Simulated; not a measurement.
# CuO (P-1): notebook, part 2 of 2

The steps go on from the part before.

## 4. Single point, RPBE, 10.09 Å³/atom (volume scaled by 0.94)

Contents of input.yaml:

```yaml
crystal:
  lattice:
    - [2.8207191443, 0.0, 0.0]
    - [0.038275131, 2.8205021813, 0.0]
    - [0.0171382374, 0.0168928653, 5.0706699737]
  atoms:
    - { symbol: Cu, position: [0.0, 0.5, 0.0] }
    - { symbol: Cu, position: [0.5, 0.0, 0.5] }
    - { symbol: O, position: [0.99842397, 0.00167178, 0.7498871] }
    - { symbol: O, position: [0.00157603, 0.99832822, 0.2501129] }
hamiltonian:
  xc: rpbe
  pseudopotentials: { kind: paw }
kpoints:
  mp_grid: { grid: [9, 9, 5] }
scf:
  occupations: { method: fermi_dirac, width: 0.05 }
output:
  forces: true
  stress: true
  eigenvalues: true
```

Potentials or basis: built-in PAW.

Launch:

```console
$ dft run input.yaml --threads 2 --pin off --max-ram 5632MiB --backend cpu --events-out ev --progress --plain --runs-dir out
```

The log of the run:

```text
Warning: RAYON_NUM_THREADS=2 ignored (pool sized by the plan → 2); use --threads N
Engine: dft, aarch64-unknown-linux-gnu
Pseudopotentials: kind: paw
Pseudopotential: Cu, paw, valence charge 19, recommended cutoff 420 eV (normal), Cu.paw
Pseudopotential: O, paw, valence charge 6, recommended cutoff 420 eV (normal), O.paw
Functional definition: RPBE
  parameter kappa = 0.804
  parameter beta = 0.06672455060314922
  exchange = rpbe_x(kappa = kappa, mu = beta*pi^2/3)
  correlation = pbe_c(beta = beta)
Crystal: 4 atoms, lattice volume = 40.341 Å³
Basis set: ecut = 420 eV, 805 PW (Γ), exchange–correlation on 40×40×72 points (8 copies of the dense FFT grid, shifted against one another)
Bands: 30, of which v1, the nominal top of the filled ones, is band 25 counted from 1 (24 counted from 0)
Symmetry: 2 space group operations
Space group: P-1 (ITA 2), of the structure as read, at distance tolerance 3.4e-5 Å
k-points: 203 of 405
Non-local potential: Cu, projectors of the file, l = 0: 3, l = 1: 2, l = 2: 3, l = 3: 1
Non-local potential: O, projectors of the file, l = 0: 2, l = 1: 2, l = 2: 1
PAW form: soft (Blöchl's): semilocal exchange-correlation on the pseudo side does not see the compensation charge
PAW frozen core: Cu, regenerated for the run's functional, and the local potential with it (the file was generated under x = pbe(κ = 0.804, μ = 0.2195149727645171), c = pbe(β = 0.06672455060314922))
PAW frozen core: O, regenerated for the run's functional, and the local potential with it (the file was generated under x = pbe(κ = 0.804, μ = 0.2195149727645171), c = pbe(β = 0.06672455060314922))
PAW one-centre angular grid: Cu, 590 points (default); XC on 64 Gauss nodes
PAW one-centre angular grid: O, 110 points (default); XC on 64 Gauss nodes
Initial density: superposition of atomic densities (neutral atoms: chi_scale 0, normalization atom), corrected by the library's trained network
Initial wavefunctions: pseudopotential atomic-orbital guess
Functional: x = rpbe, c = pbe(β = 0.06672455060314922)
SCF iter   1: F=—  HF=-14396.072291 eV  |F-HF|=—  |Δ(HF+E_count)|=         —  Δρ=1.01e-2  dr2=1.95e-2  ethr=1.77e-3  ⟨swp⟩=5.6  Hψ=21350  notcnv=0
preconditioner: auto → LDOS  [metal: Δε(μ)=0.030 eV  Ē_g=11.938 eV  σ=0.050 eV  W_gap=0.15  n_scr=16 (ndim 8)  ℏωp=34.1 eV  f_vac=0.026  D(μ)=2.21/eV (n_scr^D=18)  β→1.0]
SCF iter   2: F=—  HF=-14396.077338 eV  |F-HF|=—  |Δ(HF+E_count)|=   5.05e-3  Δρ=1.04e-2  dr2=2.21e-2  ethr=3.89e-5  ⟨swp⟩=2.0  Hψ=13809  notcnv=0
SCF iter   3: F=—  HF=-14396.069590 eV  |F-HF|=—  |Δ(HF+E_count)|=   7.75e-3  Δρ=3.61e-3  dr2=2.99e-3  ethr=3.89e-5  ⟨swp⟩=2.0  Hψ=11836  notcnv=0
SCF iter   4: F=—  HF=-14396.068834 eV  |F-HF|=—  |Δ(HF+E_count)|=   7.56e-4  Δρ=1.53e-3  dr2=5.65e-4  ethr=5.99e-6  ⟨swp⟩=2.3  Hψ=7990  notcnv=0
SCF iter   5: F=—  HF=-14396.068701 eV  |F-HF|=—  |Δ(HF+E_count)|=   1.33e-4  Δρ=2.42e-4  dr2=1.48e-5  ethr=1.13e-6  ⟨swp⟩=2.0  Hψ=7954  notcnv=0
SCF iter   6: F=—  HF=-14396.068578 eV  |F-HF|=—  |Δ(HF+E_count)|=   1.23e-4  Δρ=5.07e-5  dr2=6.37e-7  ethr=2.95e-8  ⟨swp⟩=2.5  Hψ=8853  notcnv=0
SCF iter   7: F=-14396.068578 eV  HF=-14396.068578 eV  |F-HF|=7.57e-8  |Δ(HF+E_count)|=   1.49e-9  Δρ=1.71e-5  dr2=6.88e-8  ethr=2.00e-10  ⟨swp⟩=5.0  Hψ=25629  notcnv=0
SCF 1 converged in 7 iterations: F = -14396.068578 eV  dr2 = 6.88e-8
SCF converged after 7 iterations
Free energy (F): -14396.068578 eV
Harris-Foulkes:  -14396.068578 eV  (|F-HF|=7.57e-8)
Internal energy: -14396.049749 eV  (E = F + TS)
E sigma→0 (E₀):  -14396.059163 eV
Entropy (-TS):   -0.018829 eV (-4.707 meV/atom)
Fermi energy:    12.858353 eV
--- Per-component energies (eV) ---
  E_band       = -850.034595
  E_kinetic    = 947.753882
  E_local      = -9805.969759  (includes V_loc(G=0)·N_el)
  E_nonlocal   = 873.340914
  E_hartree    = 4257.490755
  E_xc         = -326.540680
  E_vxc        = -418.454911  (∫ρ·V_xc dr)
  E_paw        = -3649.689580  (= ΣΔE_a)
  E_vpaw       = -961.682827  (= ΣTr[D̂ρ^β])
  E_aug_tail   = 0.005418  (compensation charges beyond the density's cutoff)
  E_ewald      = -6692.314374
  E_core_change = -0.126325  (= ΣΔE_core)
  E_smearing   = -0.018829  (= −TS)
  E_closure    = -0.000000  (closes the sum)
  Σ components = -14396.068578   (vs F -14396.068578, Δ=0.00e0)
--- Forces (eV/Å), atoms counted from 1 ---
  atom   1  Cu     0.00000000     0.00000000     0.00000000
  atom   2  Cu     0.00000000     0.00000000     0.00000000
  atom   3  O     -0.00243353     0.00061670     0.01199327
  atom   4  O      0.00243353    -0.00061670    -0.01199327
  max |Σ_I F_I| component: 0.00e0 eV/Å
--- Stress (GPa, compression-positive) ---
       22.873061       0.089134       0.058865
        0.089134      22.795412       0.080174
        0.058865       0.080173      27.232074
  P = ⅓ Tr σ = 24.3002 GPa (243.002 kbar)
--- Band table (eV; the first three rows and the last of 203) ---
  k-point 0: bands = ["-100.3316", "-100.3275", "-57.7487", "-57.7440", "-57.7098", "-57.7001", "-57.4203", "-57.4175", "-7.9104", "-6.4422", "3.7916", "6.7923", "6.8218", "8.5945", "9.0114", "9.0178", "9.0661", "9.4116", "9.7866", "10.1628", "10.1746", "10.2081", "10.3013", "10.6377", "13.5476", "13.5844", "14.5409", "19.1365", "20.5414", "26.8563"]
  k-point 1: bands = ["-100.3315", "-100.3275", "-57.7487", "-57.7440", "-57.7090", "-57.7008", "-57.4203", "-57.4175", "-7.7942", "-6.6146", "4.2100", "6.8155", "6.8404", "8.3352", "8.7879", "8.7925", "8.8055", "9.0630", "10.0553", "10.2170", "10.2923", "10.5058", "10.5225", "10.5441", "13.3641", "13.3973", "15.0474", "18.2859", "21.7315", "26.9607"]
  k-point 2: bands = ["-100.3315", "-100.3275", "-57.7487", "-57.7440", "-57.7075", "-57.7023", "-57.4203", "-57.4175", "-7.4711", "-7.0254", "5.3309", "6.8516", "6.8589", "6.8713", "8.5403", "8.5408", "8.8908", "9.0188", "10.1895", "10.2402", "10.2687", "10.3435", "11.0342", "11.0445", "13.0022", "13.0196", "16.0795", "17.1745", "23.7231", "25.8664"]
  k-point 202: bands = ["-100.3303", "-100.3264", "-57.7679", "-57.7452", "-57.7048", "-57.7010", "-57.4331", "-57.4208", "-7.0531", "-6.3002", "5.1398", "5.2833", "6.4642", "6.8237", "8.0142", "8.2800", "9.3747", "9.8707", "9.9348", "10.1385", "10.3370", "10.5909", "10.7984", "11.1273", "12.7526", "13.3483", "16.7830", "18.6759", "21.0108", "23.9102"]
```

Wall time 4.7 s (2 threads of Arm Neoverse V2, shared host); peak memory 0.44 GiB.

Results:

```yaml
Free_energy: -14396.0686 eV
Pressure: 24.3 GPa
Largest_force: 0.012 eV/Å
Band_gap_on_the_k_mesh: none (metal or under the smearing width)
```

Caveat: the pressure holds a Pulay correction of +0.6 GPa for the finite cutoff; the run has no spin polarisation; semilocal functionals often make such compounds metallic where correlation or magnetic order opens a gap, which also shifts bond lengths; the PAW data sets come from PBE, with cores solved anew for the run's functional, which leaves a small shift of forces and pressure.

## 5. Single point, RPBE, 10.30 Å³/atom (volume scaled by 0.96)

input.yaml: that of step 4 with these lines changed.

```diff
@@ -2,5 +2,5 @@
   lattice:
-    - [2.8207191443, 0.0, 0.0]
-    - [0.038275131, 2.8205021813, 0.0]
-    - [0.0171382374, 0.0168928653, 5.0706699737]
+    - [2.8405840181, 0.0, 0.0]
+    - [0.038544683, 2.8403655272, 0.0]
+    - [0.0172589332, 0.017011833, 5.1063800938]
   atoms:
```

Launch:

```console
$ dft run input.yaml --threads 2 --pin off --max-ram 5632MiB --backend cpu --events-out ev --progress --plain --runs-dir out
```

It took 4.7 s on 2 threads of Arm Neoverse V2, shared host; peak memory 0.44 GiB.

It converged, with:

* Free energy: -14396.1855 eV
* Pressure: 19.4 GPa
* Largest force: 0.011 eV/Å
* Band gap on the k mesh: none (metal or under the smearing width)

Caveat: the pressure holds a Pulay correction of +0.6 GPa for the finite cutoff; the run has no spin polarisation; semilocal functionals often make such compounds metallic where correlation or magnetic order opens a gap, which also shifts bond lengths; the PAW data sets come from PBE, with cores solved anew for the run's functional, which leaves a small shift of forces and pressure.

## 6. Single point, RPBE, 10.51 Å³/atom (volume scaled by 0.98)

input.yaml: that of step 5 with these lines changed.

```diff
@@ -2,5 +2,5 @@
   lattice:
-    - [2.8405840181, 0.0, 0.0]
-    - [0.038544683, 2.8403655272, 0.0]
-    - [0.0172589332, 0.017011833, 5.1063800938]
+    - [2.8601748718, 0.0, 0.0]
+    - [0.0388105168, 2.859954874, 0.0]
+    - [0.0173779641, 0.0171291597, 5.1415976211]
   atoms:
```

Potentials or basis: built-in PAW.

Launch:

```console
$ dft run input.yaml --threads 2 --pin off --max-ram 5632MiB --backend cpu --events-out ev --progress --plain --runs-dir out
```

Run time: 4.7 s. Hardware: 2 threads of Arm Neoverse V2, shared host; peak memory 0.45 GiB.

The run converged. Its results:

```
Free energy            : -14396.2775 eV
Pressure               : 15.1 GPa
Largest force          : 0.011 eV/Å
Band gap on the k mesh : none (metal or under the smearing width)
```

Caveat: the pressure holds a Pulay correction of +0.6 GPa for the finite cutoff; the run has no spin polarisation; semilocal functionals often make such compounds metallic where correlation or magnetic order opens a gap, which also shifts bond lengths; the PAW data sets come from PBE, with cores solved anew for the run's functional, which leaves a small shift of forces and pressure.

## 7. Single point, RPBE, 10.73 Å³/atom

input.yaml: that of step 6 with these lines changed.

```diff
@@ -2,5 +2,5 @@
   lattice:
-    - [2.8601748718, 0.0, 0.0]
-    - [0.0388105168, 2.859954874, 0.0]
-    - [0.0173779641, 0.0171291597, 5.1415976211]
+    - [2.8795009639, 0.0, 0.0]
+    - [0.039072758, 2.8792794796, 0.0]
+    - [0.0174953863, 0.0172449008, 5.1763391994]
   atoms:
```

Launch:

```console
$ dft run input.yaml --threads 2 --pin off --max-ram 5632MiB --backend cpu --events-out ev --progress --plain --runs-dir out
```

Wall time 5 s (2 threads of Arm Neoverse V2, shared host); peak memory 0.44 GiB.

The run converged. Its results:

```yaml
Free_energy: -14396.3476 eV
Pressure: 11.1 GPa
Largest_force: 0.011 eV/Å
Band_gap_on_the_k_mesh: none (metal or under the smearing width)
```

Caveat: the pressure holds a Pulay correction of +0.6 GPa for the finite cutoff; the run has no spin polarisation; semilocal functionals often make such compounds metallic where correlation or magnetic order opens a gap, which also shifts bond lengths; the PAW data sets come from PBE, with cores solved anew for the run's functional, which leaves a small shift of forces and pressure.

## 8. Single point, RPBE, 10.94 Å³/atom (volume scaled by 1.02)

input.yaml: that of step 7 with these lines changed.

```diff
@@ -2,5 +2,5 @@
   lattice:
-    - [2.8795009639, 0.0, 0.0]
-    - [0.039072758, 2.8792794796, 0.0]
-    - [0.0174953863, 0.0172449008, 5.1763391994]
+    - [2.8985710625, 0.0, 0.0]
+    - [0.0393315255, 2.8983481113, 0.0]
+    - [0.0176112532, 0.0173591088, 5.2106205905]
   atoms:
```

Launch:

```console
$ dft run input.yaml --threads 2 --pin off --max-ram 5632MiB --backend cpu --events-out ev --progress --plain --runs-dir out
```

Run time: 5.1 s. Hardware: 2 threads of Arm Neoverse V2, shared host; peak memory 0.45 GiB.

The run converged. Its results:

```
Free energy            : -14396.3976 eV
Pressure               : 7.6 GPa
Largest force          : 0.011 eV/Å
Band gap on the k mesh : none (metal or under the smearing width)
```

Caveat: the pressure holds a Pulay correction of +0.6 GPa for the finite cutoff; the run has no spin polarisation; semilocal functionals often make such compounds metallic where correlation or magnetic order opens a gap, which also shifts bond lengths; the PAW data sets come from PBE, with cores solved anew for the run's functional, which leaves a small shift of forces and pressure.

## 9. Single point, RPBE, 11.16 Å³/atom (volume scaled by 1.04)

input.yaml: that of step 8 with these lines changed.

```diff
@@ -2,5 +2,5 @@
   lattice:
-    - [2.8985710625, 0.0, 0.0]
-    - [0.0393315255, 2.8983481113, 0.0]
-    - [0.0176112532, 0.0173591088, 5.2106205905]
+    - [2.9173934799, 0.0, 0.0]
+    - [0.0395869322, 2.917169081, 0.0]
+    - [0.0177256152, 0.0174718334, 5.2444567372]
   atoms:
```

Potentials or basis: built-in PAW.

Launch:

```console
$ dft run input.yaml --threads 2 --pin off --max-ram 5632MiB --backend cpu --events-out ev --progress --plain --runs-dir out
```

It took 5 s on 2 threads of Arm Neoverse V2, shared host; peak memory 0.46 GiB.

It converged, with:

- Free energy: -14396.4296 eV
- Pressure: 4.4 GPa
- Largest force: 0.011 eV/Å
- Band gap on the k mesh: none (metal or under the smearing width)

Caveat: the pressure holds a Pulay correction of +0.6 GPa for the finite cutoff; the run has no spin polarisation; semilocal functionals often make such compounds metallic where correlation or magnetic order opens a gap, which also shifts bond lengths; the PAW data sets come from PBE, with cores solved anew for the run's functional, which leaves a small shift of forces and pressure.

## 10. Single point, RPBE, 11.37 Å³/atom (volume scaled by 1.06)

input.yaml: that of step 9 with these lines changed.

```diff
@@ -2,5 +2,5 @@
   lattice:
-    - [2.9173934799, 0.0, 0.0]
-    - [0.0395869322, 2.917169081, 0.0]
-    - [0.0177256152, 0.0174718334, 5.2444567372]
+    - [2.935976105, 0.0, 0.0]
+    - [0.0398390851, 2.9357502767, 0.0]
+    - [0.0178385202, 0.017583122, 5.2778618209]
   atoms:
```

Launch:

```console
$ dft run input.yaml --threads 2 --pin off --max-ram 5632MiB --backend cpu --events-out ev --progress --plain --runs-dir out
```

Run time: 5.1 s. Hardware: 2 threads of Arm Neoverse V2, shared host; peak memory 0.46 GiB.

Results (log left out):

| Item | Value |
| --- | --- |
| Free energy | -14396.4456 eV |
| Pressure | 1.6 GPa |
| Largest force | 0.012 eV/Å |
| Band gap on the k mesh | none (metal or under the smearing width) |

Caveat: the pressure holds a Pulay correction of +0.6 GPa for the finite cutoff; the run has no spin polarisation; semilocal functionals often make such compounds metallic where correlation or magnetic order opens a gap, which also shifts bond lengths; the PAW data sets come from PBE, with cores solved anew for the run's functional, which leaves a small shift of forces and pressure.

## 11. Equation of state, RPBE

No new run: the results of the series are fitted here.

Results:

| Quantity | Value |
| --- | --- |
| Equilibrium volume | 11.50 Å³/atom (rough: see the caveat) |
| Bulk modulus at fixed shape and positions | 136 GPa (rough) |

Energy against volume, from the lowest point:
| volume (Å³/atom) | energy (meV/atom) |
| --- | --- |
| 10.085 | 94.25 |
| 10.300 | 65.04 |
| 10.515 | 42.02 |
| 10.729 | 24.51 |
| 10.944 | 12.01 |
| 11.158 | 4.00 |
| 11.373 | 0.00 |

Caveat: the potentials were made for another functional, which shifts forces and pressure; the minimum lies near or beyond the end of the volumes run; the cell was scaled at fixed shape and fractional positions, which overstates the stiffness of a crystal with free parameters, most of all of layers and chains; the run has no spin polarisation.

## 12. Band structure, PBE

Contents of input.yaml:

```yaml
crystal:
  lattice:
    - [2.8795009639, 0.0, 0.0]
    - [0.039072758, 2.8792794796, 0.0]
    - [0.0174953863, 0.0172449008, 5.1763391994]
  atoms:
    - { symbol: Cu, position: [0.0, 0.5, 0.0] }
    - { symbol: Cu, position: [0.5, 0.0, 0.5] }
    - { symbol: O, position: [0.99842397, 0.00167178, 0.7498871] }
    - { symbol: O, position: [0.00157603, 0.99832822, 0.2501129] }
hamiltonian:
  xc: pbe
  pseudopotentials: { kind: paw, source: jth }
kpoints:
  mp_grid: { grid: [9, 9, 5] }
  band_path:
    path:
      - [[0.0, 0.0, 0.0], [0.5, 0.5, 0.0], [0.5009280546, 0.5009280546, 0.4940215567], [0.5, 0.5, 0.5], [0.5075950467, 0.4924049533, 0.5]]
      - [[0.4924049533, -0.4924049533, 0.5], [0.0, 0.0, 0.5], [0.4990719454, 0.4990719454, 0.5059784433]]
      - [[0.5, 0.5, 0.0], [0.5066808622, 0.4933191378, 0.0]]
      - [[0.4933191378, -0.4933191378, 0.0], [0.0, 0.0, 0.0], [0.5, 0.0, 0.0]]
      - [[0.5, 0.0, 0.5], [0.0, 0.0, 0.0]]
    npoints: 14
scf:
  occupations: { method: fermi_dirac, width: 0.05 }
  n_extra_bands: 10
output:
  forces: true
  stress: true
  eigenvalues: true
  fatbands: false
```

Potentials or basis: JTH PAW.

Launch:

```console
$ dft run input.yaml --threads 2 --pin off --max-ram 5632MiB --backend cpu --events-out ev --progress --plain --runs-dir out
```

Wall time 40 s (2 threads of Arm Neoverse V2, shared host); peak memory 1.3 GiB.

Results (log left out):

```
Free energy            : -14381.0762 eV
Pressure               : 6.1 GPa
Largest force          : 0.012 eV/Å
Band gap on the k mesh : none (metal or under the smearing width)
```

Forces on the atoms (eV/Å):
```
Cu   0.000  0.000  0.000
Cu   0.000  0.000  0.000
O    0.003 -0.005  0.010
O   -0.003  0.005 -0.010
```

Stress tensor (GPa, compression positive):
```
 6.72 -0.04  0.00
-0.04  6.67  0.02
 0.00  0.02  4.98
```

Levels at the corners of the path, in eV from the Fermi level:
```csv
point,band 23,band 24,band 25,band 26,band 27,band 28
Γ,-2.33,-2.05,0.67,0.70,1.48,6.17
Y,-1.59,-1.18,-1.17,1.20,2.09,7.07
F,-1.40,-1.40,-0.47,-0.42,3.91,3.99
L,-1.40,-1.40,-0.45,-0.45,3.95,3.95
I,-1.40,-1.40,-0.45,-0.45,3.95,3.95
I1,-1.40,-1.40,-0.45,-0.45,3.95,3.95
Z,-1.56,-1.56,0.10,0.11,3.57,3.57
F1,-1.40,-1.40,-0.47,-0.42,3.91,3.99
Y,-1.59,-1.18,-1.17,1.20,2.09,7.07
X1,-1.59,-1.18,-1.18,1.20,2.10,7.06
X,-1.59,-1.18,-1.18,1.20,2.10,7.06
Γ,-2.33,-2.05,0.67,0.70,1.48,6.17
N,-1.59,-1.53,0.24,0.46,3.46,6.02
M,-2.05,-1.83,-0.10,0.69,4.20,5.96
Γ,-2.33,-2.05,0.67,0.70,1.48,6.17
```

Caveat: the run has no spin polarisation; semilocal functionals often make such compounds metallic where correlation or magnetic order opens a gap, which also shifts bond lengths. With open d or f shells a metallic result of PBE can be an artefact of self-interaction; +U or a hybrid may open a gap.

## 13. Overview

| task | level | potentials or basis | k mesh | cutoff (eV) | points for each segment of the path | gap on the mesh (eV) | pressure (GPa) | largest force (eV/Å) |
| --- | --- | --- | --- | --- | --- | --- | --- | --- |
| density of states | PBE | built-in PAW | 9 × 9 × 5 | 420 | - | none | 5.8 | 0.01 |
| phonons | PBEsol | built-in PAW | 8 × 8 × 5 | 420 | - | none | - | - |
| equation of state | RPBE | built-in PAW | 9 × 9 × 5 | 420 | - | - | - | - |
| band structure | PBE | JTH PAW | 9 × 9 × 5 | 1380 | 14 | none | 6.1 | 0.01 |

Alike in all rows: no spin polarisation; cell as given; smearing fermi-dirac 0.05 eV.

Caveats: the run has no spin polarisation; semilocal functionals often make such compounds metallic where correlation or magnetic order opens a gap, which also shifts bond lengths (some runs); the PAW data sets come from PBE, with cores solved anew for the run's functional, which leaves a small shift of forces and pressure (some runs); the potentials were made for another functional, which shifts forces and pressure (some runs); the minimum lies near or beyond the end of the volumes run (some runs); the cell was scaled at fixed shape and fractional positions, which overstates the stiffness of a crystal with free parameters, most of all of layers and chains (some runs).

Total energies depend on the potentials used, so only differences within one code and one set of settings carry meaning.
